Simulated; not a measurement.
Property card for ZrSiTe

Level of theory: DFT PBE+D3(BJ), scalar-relativistic, plane waves, PAW.

Plane waves to 420 eV, a k mesh through Γ of 10×10×4 on the computed 6-atom cell and Gaussian smearing (0.10 eV); no spin polarisation.

The structure is relaxed at this level of theory with its symmetry kept.

Space group P4/nmm:1 (No. 129). a = 3.689 Å, b = 3.689 Å, c = 9.142 Å, α = 90.00°, β = 90.00°, γ = 90.00°
| atom | site | symmetry | x | y | z |
| --- | --- | --- | --- | --- | --- |
| Zr | 2c | 4mm | 0.5000 | 0.0000 | 0.7302 |
| Si | 2b | -4m2 | 0.0000 | 0.0000 | 0.5000 |
| Te | 2c | 4mm | 0.5000 | 0.0000 | 0.1326 |

(1) Density of states at the Fermi level?

(2) Löwdin character within 0.5 eV of the Fermi level?

(3) Bader charges (e)?

Spin-orbit coupling is left out, which matters for the bands of heavy elements.

Answers

(1) 0.04 states/eV per cell (so small that it hangs on the mesh: a semimetal, or crossings between mesh points).

(2) Zr 4d 51 %, Te 5p 21 %, Si 3p 19 %.

(3) Zr (2 in the cell) 1.43, Si (2 in the cell) -0.59, Te (2 in the cell) -0.83.

Cost: 9 runs of about 11 core-minutes in all, on Intel Xeon 6975P-C (Granite Rapids) (shared hosts).